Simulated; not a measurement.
# Relaxation of MnSe

Level of theory: DFT PBEsol, scalar-relativistic, plane waves, PAW. (420 eV cutoff, 16×16×16 k-mesh, Gaussian smearing of 0.10 eV, collinear spin)

What was changed: relaxed at 90 GPa.

The starting moments were lost, and the run ended without a moment.

Other phases may be more stable at this pressure.

Command:

```bash
dft run input.yaml --threads 1 --pin off --max-ram 2560MiB --backend cpu --events-out ev --progress --plain --runs-dir out
```

Input:

```yaml
crystal:
  lattice:
    - [0.0, 2.3475986578, 2.3475986578]
    - [2.3475986578, 0.0, 2.3475986578]
    - [2.3475986578, 2.3475986578, 0.0]
  atoms:
    - { symbol: Mn, position: [0.0, 0.0, 0.0], spin: 4.6 }
    - { symbol: Se, position: [0.75, 0.75, 0.75] }
basis:
  ecutwfc: 420
kpoints:
  mp_grid: { grid: [16, 16, 16] }
hamiltonian:
  xc: pbesol
scf:
  occupations: { method: gaussian, width: 0.1 }
output:
  forces: true
  stress: true
  eigenvalues: true
  populations: true
magnetization:
  spin_polarized: true
relax:
  adjacent_minimum: "off"
  f_tol: 0.008
  max_steps: 50
  cell: { stress_tol: 0.08, p_target: 90.0 }
```

F is the free energy. Steps run on the plane waves of an earlier cell, but the last one, and at times one on the way, on a freshly chosen basis, so a repeated geometry can differ a little in energy. The relaxation lowers the enthalpy F + PV at the target pressure, so F itself can rise.

Steps:

```csv
step,F − F(1) (eV),largest force component (eV/Å),V (Å³/atom),P (GPa)
1,0.0000,0.000,12.938,79.10
2,0.6955,0.000,12.317,101.31
3,0.3285,0.000,12.626,89.69
4,0.3379,0.000,12.617,89.99
5,0.3383,0.000,12.617,89.99
```

Relaxed structure:

```cif
data_structure
_symmetry_space_group_name_H-M 'P 1'
_symmetry_Int_Tables_number 1
_cell_length_a 3.2923
_cell_length_b 3.2923
_cell_length_c 3.2923
_cell_angle_alpha 60.000
_cell_angle_beta 60.000
_cell_angle_gamma 60.000
_cell_volume 25.23
loop_
_atom_site_label
_atom_site_type_symbol
_atom_site_fract_x
_atom_site_fract_y
_atom_site_fract_z
_atom_site_occupancy
Mn1 Mn 0.00000 0.00000 0.00000 1
Se1 Se 0.75000 0.75000 0.75000 1
```

It takes space group F-43m (No. 216, cubic). Conventional cell: a = 4.656 Å, b = 4.656 Å, c = 4.656 Å, α = 90.00°, β = 90.00°, γ = 90.00°. Around Mn (site symmetry -43m) lie 4 Se at 2.02 Å. Se (site symmetry -43m) has 4 Mn at 2.02 Å as nearest neighbours.

The run converged. It took 2 min on 1 thread of Arm Neoverse V1 (shared host), peak memory 0.47 GiB.